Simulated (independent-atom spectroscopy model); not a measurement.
BaAg₂GeSe₄: electron-excited X-ray lines

Material: BaAg₂GeSe₄, density 5.821 g/cm³ (from a cell in the Crystallography Open Database). Calculated thin-foil intensities (RBEB ionisation, xraylib yields and rates) for an ideal detector. Only a fixed set of main lines is modelled (Kα, Kβ; from Sc Lℓ, Lη, Lα, Lβ1-4,6,15, Lγ1-3; from Gd Mα and Mβ, which are rough), and Siegbahn partners within 80 eV are merged at their weighted mean. Lines under 0.5 % are left out.

Conditions: 200 keV beam, spectrum up to 20 keV.

Peaks as energy (keV) (assignment, relative intensity): 1.037 (Ge Lℓ, 1.2), 1.188 (Ge Lα1,2, 24.8), 1.204 (Se Lℓ, 4.5), 1.219 (Ge Lβ1, 10.5), 1.245 (Se Lη, 1.7), 1.291 (Ge Lβ3,4, 1.4), 1.379 (Se Lα1,2, 100.0), 1.419 (Se Lβ1, 42.8), 1.490 (Se Lβ3,4, 5.9), 2.634 (Ag Lℓ, 1.9), 2.806 (Ag Lη, 0.57), 2.984 (Ag Lα1,2, 50.6), 3.151 (Ag Lβ1, 19.2), 3.223 (Ag Lβ3,4, 4.7), 3.348 (Ag Lβ2,15, 4.6), 3.520 (Ag Lγ1, 1.8), 3.747 (Ag Lγ2,3, 0.85), 3.954 (Ba Lℓ, 0.88), 4.465 (Ba Lα1,2, 22.8), 4.827 (Ba Lβ1, 10.2), 4.897 (Ba Lβ3,4, 4.0), 5.157 (Ba Lβ2,15, 3.6), 5.531 (Ba Lγ1, 1.6), 5.804 (Ba Lγ2,3, 0.92), 9.876 (Ge Kα1,2, 20.9), 10.980 (Ge Kβ1,3, 3.0), 11.208 (Se Kα1,2, 75.6), 12.494 (Se Kβ1,3, 11.3), 12.652 (Se Kβ2, 0.62).
